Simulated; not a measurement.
# MgZnO2: properties of a relaxed candidate, part 2 of 2

Aim: for this structure of MgZnO2, compute bands, density of states and charges, tighten the relaxation, compute its phonons and get the carriers' masses.

DFT PBE, scalar-relativistic, plane waves, PAW. Earlier steps stand in the parts before.

## Step 4: Force constants and dispersion

Input file input.yaml:

```yaml
crystal:
  lattice:
    - [3.2985272943, -2.9e-09, 0.0]
    - [-1.6492636446, 2.8566084333, 0.0]
    - [0.0, 0.0, 5.2029535561]
  atoms:
    - { symbol: Mg, position: [0.3333333333, 0.6666666667, 0.4968194042] }
    - { symbol: Zn, position: [0.6666666667, 0.3333333333, 0.0037418514] }
    - { symbol: O, position: [0.3333333333, 0.6666666667, 0.8824059271] }
    - { symbol: O, position: [0.6666666667, 0.3333333333, 0.3890328074] }
basis:
  ecutwfc: 420
kpoints:
  mp_grid: { grid: [12, 12, 6] }
hamiltonian:
  xc: pbe
scf:
  occupations: { method: fixed }
output:
  eigenvalues: true
phonons:
  method: dfpt
  dielectric: true
  rigid_motions: translations
  eigenvectors: true
  qmesh: [3, 3, 1]
  temperatures: { t_max: 1000, t_step: 100 }
  qpath:
    path:
      - [[0.0, 0.0, 0.0], [0.5, 0.0, 0.0], [0.33333333, 0.33333333, 0.0], [0.0, 0.0, 0.0], [0.0, 0.0, 0.5], [0.5, 0.0, 0.5], [0.33333333, 0.33333333, 0.5], [0.0, 0.0, 0.5]]
      - [[0.5, 0.0, 0.5], [0.5, 0.0, 0.0]]
      - [[0.33333333, 0.33333333, 0.5], [0.33333333, 0.33333333, 0.0]]
    npoints: 8
```

Run with:

```bash
> dft run input.yaml --threads 1 --pin off --max-ram 2560MiB --backend cpu --events-out ev --progress --plain --runs-dir out
```

The program printed:

```text
Warning: phonons: the dynamical matrix that this run interpolates holds no multipole term above the dipole-dipole one, and a site of this crystal is no centre of inversion, so its interpolated transverse optical and acoustic branches and sound speeds can stay off near Gamma, and the density of states and the thermodynamics with them. What a run solves at a wave vector of phonons.qpoints, Gamma apart, where the deck admits one, is free of this, and under fd what a larger phonons.supercell samples
Warning: RAYON_NUM_THREADS=1 ignored (pool sized by the plan → 1); use --threads N
Engine: dft, aarch64-unknown-linux-gnu
Pseudopotentials: kind: paw
Pseudopotential: Mg, paw, valence charge 10, recommended cutoff 420 eV (normal), Mg.paw
Pseudopotential: Zn, paw, valence charge 12, recommended cutoff 420 eV (normal), Zn.paw
Pseudopotential: O, paw, valence charge 6, recommended cutoff 420 eV (normal), O.paw
Functional definition: PBE
  parameter kappa = 0.804
  parameter beta = 0.06672455060314922
  exchange = pbe_x(kappa = kappa, mu = beta*pi^2/3)
  correlation = pbe_c(beta = beta)
Crystal: 4 atoms, lattice volume = 49.025 Å³
Basis set: ecut = 420 eV, 965 PW (Γ), exchange–correlation on 48×48×72 points (8 copies of the dense FFT grid, shifted against one another)
Bands: 21, of which v1, the nominal top of the filled ones, is band 17 counted from 1 (16 counted from 0)
Symmetry: 6 space group operations
k-points: 242 of 864 (irreducible under 2 space group operations, time reversal used)
Non-local potential: Mg, projectors of the file, l = 0: 3, l = 1: 2, l = 2: 1
Non-local potential: Zn, projectors of the file, l = 0: 2, l = 1: 2, l = 2: 3, l = 3: 1
Non-local potential: O, projectors of the file, l = 0: 2, l = 1: 2, l = 2: 1
PAW form: soft (Blöchl's): semilocal exchange-correlation on the pseudo side does not see the compensation charge
PAW one-centre angular grid: Mg, 110 points (default); XC on 64 Gauss nodes
PAW one-centre angular grid: Zn, 590 points (default); XC on 64 Gauss nodes
PAW one-centre angular grid: O, 110 points (default); XC on 64 Gauss nodes
Initial density: superposition of atomic densities (neutral atoms: chi_scale 0, normalization atom), corrected by the library's trained network
Initial wavefunctions: pseudopotential atomic-orbital guess
Functional: x = pbe(κ = 0.804, μ = 0.2195149727645171), c = pbe(β = 0.06672455060314922)
SCF iter   1: F=—  HF=-6380.874387 eV  |F-HF|=—  |Δ(HF+E_count)|=         —  Δρ=1.15e-3  dr2=5.76e-4  ethr=1.77e-3  ⟨swp⟩=4.9  Hψ=21922  notcnv=0  defer=478
preconditioner: auto → Resta (q_TF=auto, 2.567 Å⁻¹)  ε∞=5.3  [insulator: Δε(μ)=1.738 eV  Ē_g=13.085 eV  n_scr=22 (ndim 8)  ℏωp=27.0 eV  f_vac=0.041  ε∞_Penn≈5.3]
SCF iter   2: F=—  HF=-6380.874117 eV  |F-HF|=—  |Δ(HF+E_count)|=   2.69e-4  Δρ=5.10e-4  dr2=6.47e-5  ethr=1.69e-6  ⟨swp⟩=2.0  Hψ=10626  notcnv=0  defer=484
SCF iter   3: F=—  HF=-6380.874159 eV  |F-HF|=—  |Δ(HF+E_count)|=   4.19e-5  Δρ=2.66e-4  dr2=2.88e-5  ethr=1.90e-7  ⟨swp⟩=2.0  Hψ=8224  notcnv=0  defer=481
SCF iter   4: F=—  HF=-6380.874188 eV  |F-HF|=—  |Δ(HF+E_count)|=   2.86e-5  Δρ=1.00e-4  dr2=3.38e-6  ethr=8.47e-8  ⟨swp⟩=2.0  Hψ=9031  notcnv=0  defer=483
SCF iter   5: F=—  HF=-6380.874188 eV  |F-HF|=—  |Δ(HF+E_count)|=   5.00e-8  Δρ=3.58e-5  dr2=5.66e-7  ethr=9.93e-9  ⟨swp⟩=2.0  Hψ=7744  notcnv=0
SCF iter   6: F=—  HF=-6380.874188 eV  |F-HF|=—  |Δ(HF+E_count)|=   6.91e-8  Δρ=2.26e-5  dr2=2.51e-7  ethr=1.66e-9  ⟨swp⟩=2.0  Hψ=8228  notcnv=0
SCF iter   7: F=—  HF=-6380.874188 eV  |F-HF|=—  |Δ(HF+E_count)|=   2.91e-8  Δρ=6.69e-6  dr2=2.00e-8  ethr=7.39e-10  ⟨swp⟩=2.3  Hψ=8047  notcnv=0
SCF iter   8: F=—  HF=-6380.874188 eV  |F-HF|=—  |Δ(HF+E_count)|=   1.89e-9  Δρ=2.01e-6  dr2=2.16e-9  ethr=5.89e-11  ⟨swp⟩=2.0  Hψ=8712  notcnv=0
SCF iter   9: F=—  HF=-6380.874188 eV  |F-HF|=—  |Δ(HF+E_count)|=  3.95e-10  Δρ=7.13e-7  dr2=3.11e-10  ethr=6.35e-12  ⟨swp⟩=2.0  Hψ=9078  notcnv=0
SCF iter  10: F=-6380.874188 eV  HF=-6380.874188 eV  |F-HF|=1.82e-12  |Δ(HF+E_count)|=  1.26e-10  Δρ=1.99e-7  dr2=2.78e-11  ethr=1.00e-12  ⟨swp⟩=8.0  Hψ=30201  notcnv=0
SCF 1 converged in 10 iterations: F = -6380.874188 eV  dr2 = 2.78e-11
DFPT response loops at Γ: preconditioner auto → Resta (q_TF=auto, 2.567 Å⁻¹)  ε∞=5.9 (no band partly filled); β = 1.00, the filter's whole step (`scf.mixing.beta` (0.50) is not read by the response loops at its default; to damp them type it under 1.00, their step now; it binds the ground state too); Broyden in place of MSR1
── the response to a field inside a basis, on 12×12×6 k-points: an SCF that follows is theirs, and a resumed run solves both again ──
Bands: 18, of which v1, the nominal top of the filled ones, is band 17 counted from 1 (16 counted from 0)
k-points: 234 of 864 (irreducible under 2 space group operations, time reversal used)
Initial density: handed on by an earlier stage of this run
Initial wavefunctions: pseudopotential atomic-orbital guess (no wavefunctions were taken with the density)
Eigensolver: Dense (234 Hₖ)
SCF iter   1: F=—  HF=-6380.876290 eV  |F-HF|=—  |Δ(HF+E_count)|=         —  Δρ=5.54e-4  dr2=2.98e-5  ethr=1.00e-1
preconditioner: auto → Resta (q_TF=auto, 2.567 Å⁻¹)  ε∞=7.5  [insulator: Δε(μ)=2.003 eV  Ē_g=10.642 eV  n_scr=22 (ndim 8)  ℏωp=27.0 eV  f_vac=0.042  ε∞_Penn≈7.5]
SCF iter   2: F=—  HF=-6380.876299 eV  |F-HF|=—  |Δ(HF+E_count)|=   9.55e-6  Δρ=3.56e-4  dr2=2.45e-5  ethr=8.75e-8
SCF iter   3: F=—  HF=-6380.876302 eV  |F-HF|=—  |Δ(HF+E_count)|=   2.84e-6  Δρ=1.07e-4  dr2=1.17e-6  ethr=7.20e-8
SCF iter   4: F=—  HF=-6380.876301 eV  |F-HF|=—  |Δ(HF+E_count)|=   1.02e-6  Δρ=2.72e-5  dr2=2.39e-7  ethr=3.45e-9
SCF iter   5: F=-6380.876301 eV  HF=-6380.876301 eV  |F-HF|=3.71e-8  |Δ(HF+E_count)|=   4.65e-8  Δρ=7.50e-6  dr2=8.65e-9  ethr=7.04e-10
SCF 1 converged in 5 iterations: F = -6380.876301 eV  dr2 = 8.65e-9
DFPT response loops at Γ: preconditioner auto → Resta (q_TF=auto, 2.567 Å⁻¹)  ε∞=5.5 (no band partly filled); β = 1.00, the filter's whole step (`scf.mixing.beta` (0.50) is not read by the response loops at its default; to damp them type it under 1.00, their step now; it binds the ground state too); Broyden in place of MSR1
NSCF: frozen V_eff on 100 k-points
NSCF: frozen V_eff on 936 k-points
DFPT response loops at q = (0, 0.3333333333333333, 0) (fractional): preconditioner auto → Resta (q_TF=auto, 2.567 Å⁻¹)  ε∞=5.9 (no band partly filled); β = 1.00, the filter's whole step (`scf.mixing.beta` (0.50) is not read by the response loops at its default; to damp them type it under 1.00, their step now; it binds the ground state too); Broyden in place of MSR1
NSCF: frozen V_eff on 888 k-points
DFPT response loops at q = (0.3333333333333333, 0.3333333333333333, 0) (fractional): mixed as the last ones told, above
SCF converged after 10 iterations
Free energy (F): -6380.874188 eV
Harris-Foulkes:  -6380.874188 eV  (|F-HF|=1.82e-12)
Internal energy: -6380.874188 eV  (E = F + TS)
E sigma→0 (E₀):  -6380.874188 eV
Fermi energy:    5.900738 eV
--- Per-component energies (eV) ---
  E_band       = -315.146520
  E_kinetic    = 558.717358
  E_local      = -3924.924874  (includes V_loc(G=0)·N_el)
  E_nonlocal   = 810.454442
  E_hartree    = 1510.442935
  E_xc         = -314.070385
  E_vxc        = -278.175081  (∫ρ·V_xc dr)
  E_paw        = -2440.152113  (= ΣΔE_a)
  E_vpaw       = -502.108625  (= ΣTr[D̂ρ^β])
  E_aug_tail   = 0.004568  (compensation charges beyond the density's cutoff)
  E_ewald      = -2581.346120
  E_smearing   = -0.000000  (= −TS)
  E_closure    = 0.000000  (closes the sum)
  Σ components = -6380.874188   (vs F -6380.874188, Δ=0.00e0)
--- Band table (eV; the first three rows and the last of 242) ---
  k-point 0: bands = ["-66.7104", "-33.4844", "-33.4552", "-33.4552", "-11.2663", "-10.4919", "0.8237", "0.8237", "1.1767", "1.6815", "1.7750", "1.7750", "4.6671", "4.6671", "5.6977", "5.9007", "5.9007", "7.6353", "12.5960", "14.7256", "19.0944"]
  k-point 1: bands = ["-66.7104", "-33.4845", "-33.4552", "-33.4552", "-11.2266", "-10.5366", "0.8231", "0.8231", "1.0193", "1.7710", "1.7710", "1.9207", "4.6865", "4.6865", "5.3417", "5.8882", "5.8882", "8.1197", "12.2391", "15.0872", "19.0240"]
  k-point 2: bands = ["-66.7104", "-33.4845", "-33.4552", "-33.4552", "-11.1260", "-10.6470", "0.8217", "0.8217", "0.8436", "1.7630", "1.7630", "2.2885", "4.7262", "4.7262", "4.7947", "5.8619", "5.8619", "9.0496", "11.4643", "15.9423", "18.6143"]
  k-point 241: bands = ["-66.7089", "-33.4815", "-33.4772", "-33.4656", "-10.6348", "-10.3322", "0.8962", "1.0918", "1.2054", "1.3870", "1.8656", "2.4435", "2.9815", "3.7642", "4.1666", "4.7103", "5.1533", "12.6745", "13.0151", "14.7764", "15.4427"]
--- Phonons (Γ-DFPT): 8 representative perturbations + reference, on 242 of 864 k-points (Σ response iterations 28) ---
  k mesh reduced under 2 symmetry operations, with k and −k counted as one. Each operation leaves every solved perturbation unchanged. A smaller set is not considered because the run solves the response to a homogeneous field
  ASR residual: 5.073e-4 → 0.000e0 eV/Å²; symmetrization residual: 9.358e-6 eV/Å²
  ASR residual per site (eV/Å²): 5.07e-4 1.09e-4 1.45e-4 4.33e-5
  Γ frequencies (cm⁻¹): 0.00 0.00 0.00 129.23 129.23 304.89 371.31 371.31 424.47 507.85 507.85 512.20
  ε∞ (high-frequency dielectric tensor):
        3.818142    -0.000000    -0.000000
       -0.000000     3.818142     0.000000
       -0.000000     0.000000     3.764671
  ε⁰ (static dielectric tensor: ions relaxed, cell fixed):
        7.905492    -0.000000    -0.000000
       -0.000000     7.905492    -0.000000
       -0.000000    -0.000000     8.376208
  ε⁰ − ε∞ (ionic part):
        4.087351    -0.000000    -0.000000
       -0.000000     4.087351    -0.000000
       -0.000000    -0.000000     4.611537
  softest optical mode at Γ: 129.23 cm⁻¹; the repairs (sum rule, projections) moved no ω² at Γ by more than (2.75 cm⁻¹)²
  Born effective charges Z* (e; rows j = field, columns β = displacement):
    site 0:
         1.80460   -0.00000   -0.00000
        -0.00000    1.80460    0.00000
        -0.00000    0.00000    2.05322
    site 1:
         2.11405   -0.00000   -0.00000
        -0.00000    2.11405    0.00000
        -0.00000    0.00000    1.92246
    site 2:
        -2.18776    0.00000    0.00000
         0.00000   -2.18776   -0.00000
         0.00000   -0.00000   -1.84175
    site 3:
        -1.73088    0.00000    0.00000
         0.00000   -1.73088   -0.00000
         0.00000   -0.00000   -2.13394
  Z* charge neutrality: 2.479e-3 e pre-enforcement
  solved inside a basis spanned on kpoints, on 12×12×6 k-points, its susceptibility summed on 16×16×8: ε∞ is read to err by 1.2e-2, Z* by 1.4e-2 e (field_mesh: kpoints solves on kpoints); Z* is corrected for what the basis lacks
  optical modes at Γ without the LO–TO term, one row a degenerate level:
      ω (cm⁻¹)  modes    IR ((D/Å)²/amu)
        129.23      2             0.0690
        304.89      1             2.4911
        371.31      2            18.0148
        424.47      1            14.2648
        507.85      2            13.6970
        512.20      1             0.0078
  optical modes at Γ + LO–TO along q̂ = [1.0000, 0.0000, 0.0000]:
      ω (cm⁻¹)  modes    IR ((D/Å)²/amu)
        129.23      1             0.0345
        129.93      1             0.0073
        304.89      1             2.4911
        371.31      1             9.0074
        424.47      1            14.2648
        432.25      1             1.5065
        507.85      1             6.8485
        512.20      1             0.0078
        624.36      1            14.3766
  optical modes at Γ + LO–TO along q̂ = [0.0000, 1.0000, 0.0000]:
      ω (cm⁻¹)  modes    IR ((D/Å)²/amu)
        129.23      1             0.0345
        129.93      1             0.0073
        304.89      1             2.4911
        371.31      1             9.0074
        424.47      1            14.2648
        432.25      1             1.5065
        507.85      1             6.8485
        512.20      1             0.0078
        624.36      1            14.3766
  optical modes at Γ + LO–TO along q̂ = [0.0000, 0.0000, 1.0000]:
      ω (cm⁻¹)  modes    IR ((D/Å)²/amu)
        129.23      2             0.0690
        319.69      1             0.2376
        371.31      2            18.0148
        507.85      2            13.6970
        512.13      1             0.0056
        603.93      1            16.5204
--- Phonons (arbitrary-q DFPT): 3 irreducible q on the 3×3×1 mesh ---
  q = [0.0000, 0.0000, 0.0000] (star 1, of the zone-centre solve; hermiticity 4.21e-7, symmetrization 8.41e-7): -0.00 0.00 0.00 129.23 129.23 304.89 371.31 371.31 424.47 507.85 507.85 512.20
  q = [0.0000, 0.3333, 0.0000] (star 6, 12 solved perturbations on 468 of 864 k-point pairs; hermiticity 4.58e-7, symmetrization 1.13e-8): 90.61 118.67 188.71 190.13 275.54 336.20 402.77 428.40 480.11 488.80 509.62 581.03
  q = [0.3333, 0.3333, 0.0000] (star 2, 8 solved perturbations in 2424 linear systems a pass and spin channel, the states on 444 of 864 k-point pairs; hermiticity 6.38e-7, symmetrization 2.20e-7): 149.94 152.10 201.90 260.09 317.37 367.44 440.55 449.83 462.65 494.19 498.85 532.90
  sum rule: each row above includes the acoustic sum rule's correction from the zone centre's row sums; it moved no ω² by more than (2.38 cm⁻¹)²
  mesh force constants: q→R imaginary residual 0.00e0; ASR residual 5.073e-4 → 0.000e0 eV/Å²; symmetrization residual 1.954e-14 eV/Å²
  interpolated dispersion: 76 rows × 12 modes
  density of states and harmonic sums: on the 24×24×12 q-mesh, interpolated from the force constants of a 3×3×1 supercell (with the dipole–dipole term)
  largest difference from the sums on the solved wave vectors: F 7.11e-2 eV, S 1.00e-4 and C_V 3.16e-5 eV/K
  zero-point energy: 0.253002 eV/cell   skipped modes (ω ≤ 0): 3   left out of the sums: 3.62e-5 of the cell's modes: C_V's classical limit lies that fraction below 3 k_B per atom; for a crystal, a wire or a layer, F and S can be off by more, and a phonons.interpolated_qmesh denser along its periods is the remedy for the sampling
```

Wall time 17 min (1 thread of Arm Neoverse V2, shared host); peak memory 1.4 GiB.

Frequencies at the path's corners, from the force constants of the 3×3×1 mesh (cm⁻¹):

```
point                                      frequencies
    M  104 144 210 214 272 396 413 440 467 508 523 531
    K  150 152 202 260 317 367 441 450 463 494 499 533
    A    69 69 110 110 165 235 371 371 508 508 544 592
    L  111 122 170 205 270 413 413 460 480 505 507 532
    H  115 153 153 267 317 381 452 460 475 485 493 530
```

Phonon density of states in bins of 20 cm⁻¹:

(bin centre (cm⁻¹), share of modes (%)): (10, 0.0), (30, 0.2), (50, 0.7), (70, 1.6), (90, 2.7), (110, 6.5), (130, 5.3), (150, 3.6), (170, 4.2), (190, 3.9), (210, 2.7), (230, 2.0), (250, 2.9), (270, 5.4), (290, 1.8), (310, 1.1), (330, 0.7), (350, 0.9), (370, 2.4), (390, 4.0), (410, 4.5), (430, 5.3), (450, 4.5), (470, 5.3), (490, 5.9), (510, 12.1), (530, 3.4), (550, 2.2), (570, 1.9), (590, 1.5), (610, 0.7), (630, 0.0)

phthermo.tsv, divided by the number of atoms:

```
T (K)  F_vib (meV)  S (k_B)  C_V (k_B)
    0         63.3     0.00       0.00
  100         61.6     0.56       0.91
  200         52.8     1.50       1.85
  300         36.0     2.36       2.35
  400         12.5     3.07       2.60
  500        -16.6     3.67       2.73
  600        -50.5     4.18       2.81
  700        -88.4     4.61       2.86
  800       -129.9     5.00       2.89
  900       -174.4     5.34       2.91
 1000       -221.8     5.65       2.93
```

## Step 5: Band edges anywhere in the zone

Input file input.yaml:

```yaml
crystal:
  lattice:
    - [3.2992479724, -2.9e-09, 0.0]
    - [-1.6496239837, 2.8572325589, 0.0]
    - [0.0, 0.0, 5.2012784945]
  atoms:
    - { symbol: Mg, position: [0.3333333333, 0.6666666667, 0.4966818341] }
    - { symbol: Zn, position: [0.6666666667, 0.3333333333, 0.0035748906] }
    - { symbol: O, position: [0.3333333333, 0.6666666667, 0.8825711108] }
    - { symbol: O, position: [0.6666666667, 0.3333333333, 0.3891721545] }
basis:
  ecutwfc: 420
kpoints:
  mp_grid: { grid: [12, 12, 6] }
  band_path: { path: [VBM, CBM], npoints: 2 }
hamiltonian:
  xc: pbe
scf:
  occupations: { method: gaussian, width: 0.02 }
output:
  forces: false
  stress: false
  eigenvalues: true
checkpoint:
  read: start.run
  write: ck
  compress: false
  write_wavefunctions: false
  write_every: 100000
```

Run with:

```bash
> dft run input.yaml --threads 1 --pin off --max-ram 2560MiB --backend cpu --events-out ev --progress --plain --runs-dir out
```

The program printed, shortened:

```text
[...]
SCF converged after 2 iterations
Free energy (F): -6380.874168 eV
[...]
E sigma→0 (E₀):  -6380.874168 eV
Fermi energy:    6.766189 eV
[...]
--- Band table (eV; the first three rows and the last of 100) ---
  k-point 0: bands = ["-66.7120", "-33.4864", "-33.4567", "-33.4567", "-11.2676", "-10.4916", "0.8203", "0.8203", "1.1773", "1.6833", "1.7734", "1.7734", "4.6654", "4.6654", "5.6972", "5.8990", "5.8990", "7.6332", "12.5931", "14.7278", "19.0866"]
[...]
```

Wall time 9.6 s (1 thread of Arm Neoverse V2, shared host); peak memory 0.37 GiB.

start.run is the saved state of the run that this one goes on from.

## Step 6: Eigenvalues a small step from each edge

Changes to input.yaml since step 5:

```diff
@@ -14,3 +14,2 @@
   mp_grid: { grid: [12, 12, 6] }
-  band_path: { path: [VBM, CBM], npoints: 2 }
 hamiltonian:
@@ -23,2 +22,35 @@
   eigenvalues: true
+  eigenstates:
+    kpoints:
+      - [0.0, 0.0, 0.0]
+      - [0.010501832, -0.005250916, 0.0]
+      - [-0.010501832, 0.005250916, 0.0]
+      - [0.0, 0.009094854, 0.0]
+      - [0.0, -0.009094854, 0.0]
+      - [0.0, 0.0, 0.016556184]
+      - [0.0, 0.0, -0.016556184]
+      - [0.007425917, 0.002718074, 0.0]
+      - [-0.007425917, -0.002718074, 0.0]
+      - [0.007425917, -0.003712958, 0.01170699]
+      - [-0.007425917, 0.003712958, -0.01170699]
+      - [0.0, 0.006431033, 0.01170699]
+      - [0.0, -0.006431033, -0.01170699]
+      - [0.006063236, 0.002219298, 0.009558717]
+      - [-0.006063236, -0.002219298, -0.009558717]
+      - [0.0, 0.0, 0.0]
+      - [0.010501832, -0.005250916, 0.0]
+      - [-0.010501832, 0.005250916, 0.0]
+      - [0.0, 0.009094854, 0.0]
+      - [0.0, -0.009094854, 0.0]
+      - [0.0, 0.0, 0.016556184]
+      - [0.0, 0.0, -0.016556184]
+      - [0.007425917, 0.002718074, 0.0]
+      - [-0.007425917, -0.002718074, 0.0]
+      - [0.007425917, -0.003712958, 0.01170699]
+      - [-0.007425917, 0.003712958, -0.01170699]
+      - [0.0, 0.006431033, 0.01170699]
+      - [0.0, -0.006431033, -0.01170699]
+      - [0.006063236, 0.002219298, 0.009558717]
+      - [-0.006063236, -0.002219298, -0.009558717]
+    e_range: [-3.23421, 3.23421]
 checkpoint:
```

Run with:

```bash
> dft run input.yaml --threads 1 --pin off --max-ram 2560MiB --backend cpu --events-out ev --progress --plain --runs-dir out
```

The program printed, shortened:

```text
[...]
NSCF: frozen V_eff on 30 k-points
SCF converged after 2 iterations
Free energy (F): -6380.874168 eV
[...]
E sigma→0 (E₀):  -6380.874168 eV
Fermi energy:    6.766189 eV
[...]
--- Band table (eV; the first three rows and the last of 100) ---
  k-point 0: bands = ["-66.7120", "-33.4864", "-33.4567", "-33.4567", "-11.2676", "-10.4916", "0.8203", "0.8203", "1.1773", "1.6833", "1.7734", "1.7734", "4.6654", "4.6654", "5.6972", "5.8990", "5.8990", "7.6332", "12.5931", "14.7278", "19.0866"]
[...]
```

Wall time 7.8 s (1 thread of Arm Neoverse V2, shared host); peak memory 0.37 GiB.

The search puts the valence top at k = (0.000, 0.000, 0.000) and the conduction bottom at (0.000, 0.000, 0.000), 1.73 eV apart.

Effective masses from the curvature, by central differences over 0.02 1/Å, in electron masses along Cartesian directions (n/a: flat, of the wrong sign, or not an extremum):

```csv
carrier,band,x,y,z,[110],[101],[011],[111]
hole,17,2.21,2.21,11.51,2.21,3.71,3.25,3.14
hole,16,0.29,0.29,11.51,0.29,0.57,0.58,0.43
electron,18,0.24,0.24,0.26,0.24,0.25,0.25,0.25
```

## Step 7: What came out

This closing draws on all 2 parts.

| quantity | value |
| --- | --- |
| gap | 1.73 eV, direct on the path |
| Bader charges | Mg +1.71, Zn +1.19, O -1.56 to -1.33 e |
| highest frequency on the q mesh (Γ without the LO field) | 581 cm⁻¹ |
| zero-point energy | 63.3 meV/atom |
| S and C_V at 300 K | 2.36 and 2.35 k_B/atom |
| gap over the zone | 1.73 eV, direct |
| valence top, conduction bottom (fractional k) | (0.000, 0.000, 0.000), (0.000, 0.000, 0.000) |
| hole masses | 0.29 to 11.51 m0 along the directions sampled |
| electron masses | 0.24 to 0.26 m0 along the directions sampled |

In words: The gap is 1.73 eV, with the valence top at Γ and the conduction bottom at Γ on the path. Of the projected weight, the top eV of the valence band is O 2p (82 %), and the lowest eV of the conduction band Zn 4s (36 %) and Mg 3s (25 %). On the 3×3×1 q mesh all modes are real. The q mesh is coarse, so values between its points are rough. At 300 K the heat capacity has reached 78 % of the Dulong–Petit value. The curvatures give 0.24 to 0.26 m0 for electrons and 0.29 to 11.51 m0 for holes. These cover the sampled directions only.
